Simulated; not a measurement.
Si:

```
Si
1.0
     2.62054    0.00000    0.00000
    -1.31027    2.26946    0.00000
     0.00000    0.00000    2.46635
Si
1
Direct
  0.00000 0.00000 0.00000
```

This isn't the form of Si at room conditions, which is diamond.

Base run:

| Item | Value |
| --- | --- |
| Program | unnamed code |
| Functional | r2SCAN |
| Potentials or basis | all-electron LAPW, scalar-relativistic |
| Cutoff | 189 eV |
| Density cutoff | 755 eV |
| Basis error allowed | 0.001 eV/atom |
| k mesh | 12 × 12 × 11 |
| Occupations | fermi-dirac, width 0.05 eV |
| Spin | no spin polarisation |

Its results: pressure 1.9 GPa.

Question: The run is repeated on the same cell with these changes: functional from r2SCAN to LDA. What comes out?

Answer: Pressure -1.0 GPa.

Not every run made on this cell is shown here.

Time and hardware: of two timed runs behind this, the shorter took 4.6 s of wall time and the longer 10 s, on one thread of AMD EPYC 7571 or AMD EPYC 7R43 (Zen 3). The hosts were shared, so the times are rough. The program was a development build.
